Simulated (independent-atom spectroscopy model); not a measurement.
# ReI₃: neutron scattering length density

Material: ReI₃, density 5.865 g/cm³ (from a DFT-relaxed cell). Calculated from tabulated bound coherent scattering lengths (real part) and cross sections, with absorption scaled as 1/v; nuclear scattering only.

Input settings:

```yaml
task: "neutron"
elements: ["Re", "I"]
counts: [1, 3]
density: 5.865   # g/cm^3
wavelength: 1.798   # A
hydrogen: "none present"
```

Wavelength 1.798 Å.

* Scattering length density: 1.56 × 10⁻⁶ Å⁻²
* Critical q: 0.00886 Å⁻¹
* Absorption coefficient: 0.674 cm⁻¹
* Incoherent coefficient: 0.0114 cm⁻¹
* N × coherent cross section (no crystal structure): 0.131 cm⁻¹
* 1/e length, absorption and incoherent: 14.6 mm
* X-ray scattering length density at Cu Kα (rₑNΣf₁, Henke): 40.1 × 10⁻⁶ Å⁻²
